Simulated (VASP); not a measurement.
System: Nb3Pb (parent space group No. 223, strained and rattled), 8 atoms in the cell.

The calculation used PBE, plane waves, PAW potentials of the _GW family (VASP).

Cutoff 1000 eV; orbitals from an earlier step on the same cell; potentials Nb_sv_GW Pb_d_GW; PREC = Accurate; k-mesh 2×2×2 Γ-centred; Fermi–Dirac smearing of 0.15 eV; no spin polarisation; no spin–orbit coupling.

```
Nb Pb
1.0
     5.37341    0.03295   -0.03624
     0.03295    5.29482   -0.09243
    -0.03624   -0.09243    5.21939
Nb Pb
6 2
Direct
  0.45014 0.81507 0.98679
  0.73022 0.57491 0.48685
  0.96166 0.81092 0.97780
  0.70296 0.04701 0.49053
  0.20383 0.32740 0.24494
  0.19691 0.31373 0.74948
  0.20676 0.80041 0.50071
  0.69798 0.30183 0.98020
```

Forces on the other atoms:

```csv
atom,Fx (eV/Å),Fy (eV/Å),Fz (eV/Å)
Nb1,0.517,-0.046,1.030
Nb3,-0.525,-0.389,0.615
Nb5,0.447,-0.646,-0.393
Nb6,-0.353,-0.817,-0.356
Pb7,0.644,1.308,-1.062
Pb8,0.180,0.681,0.636
```

**Question.** What forces (eV/Å) act on Nb2 and Nb4, and what is the pressure?

**Answer.** Nb2: (-0.105, -0.771, -0.003); Nb4: (-0.806, 0.679, -0.468). The pressure is 10.37 GPa.

VASP prints the stress at a fixed plane-wave basis, so it holds the Pulay stress of this cutoff.

The k-mesh is coarse, so these values belong to this mesh and can lie far from the converged ones. Spin–orbit coupling is left out, which matters for 6p elements such as Tl, Pb and Bi.
